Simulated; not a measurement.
Crystal: Ge2Os.

```
Os Ge
1.0
     4.50062   -1.55704    0.00000
     4.50062    1.55704    0.00000
    -3.76559    0.00000    6.73499
Os Ge
2 4
Direct
  0.84527 0.84527 0.79858
  0.15473 0.15473 0.20142
  0.39874 0.39874 0.10857
  0.60126 0.60126 0.89143
  0.14394 0.14394 0.53204
  0.85606 0.85606 0.46796
```

The cell comes from a database or a generator and needn't be the stable form of this composition.

```yaml
Program: an electronic-structure code
Task: single point
Functional: PBE
Potentials_or_basis: built-in PAW
Cutoff: "420 eV (not typed: the program's choice for these potentials)"
k_mesh: 9 × 9 × 4
Occupations: fermi-dirac, width 0.05 eV
Spin: no spin polarisation
```

On this cell: pressure 4.3 GPa; largest force 0.251 eV/Å; band gap on the k mesh none (metal or under the smearing width).

The same run follows on a disturbed copy (atoms moved at random, drawn with an rms of 0.05 Å):

```
Os Ge
1.0
     4.50062   -1.55704    0.00000
     4.50062    1.55704    0.00000
    -3.76559    0.00000    6.73499
Os Ge
2 4
Direct
  0.84260 0.85485 0.79560
  0.15364 0.14564 0.19377
  0.42460 0.37909 0.11743
  0.61261 0.59160 0.88801
  0.14962 0.14637 0.52923
  0.85817 0.86319 0.47198
```

What does the disturbed cell give?

The energy (extrapolated to zero smearing) moves by +10.5 meV/atom; pressure 4.0 GPa; largest force 0.973 eV/Å; band gap on the k mesh none (metal or under the smearing width).

Forces in eV/Å, atoms in the order of the input:
```
Os  -0.448 -0.391  0.189
Os   0.507 -0.150  0.817
Ge  -0.155  0.322 -0.334
Ge   0.348  0.205 -0.112
Ge  -0.295  0.090  0.025
Ge   0.043 -0.076 -0.586
```

Stress tensor (GPa, compression positive):
```
 5.18 -0.41  0.11
-0.41  3.36 -0.48
 0.11 -0.48  3.61
```

Of two timed runs behind this (PBE single point; inputs of 6 atoms), the shorter needed 9.5 s of wall time and the longer 28 s, on 2 threads of Arm Neoverse V2. Launch command: `dft run input.yaml --threads 2 --pin off --max-ram 5120MiB --backend cpu --events-out ev --progress --plain --runs-dir out`. The hosts were shared with other jobs. The program was a development build.
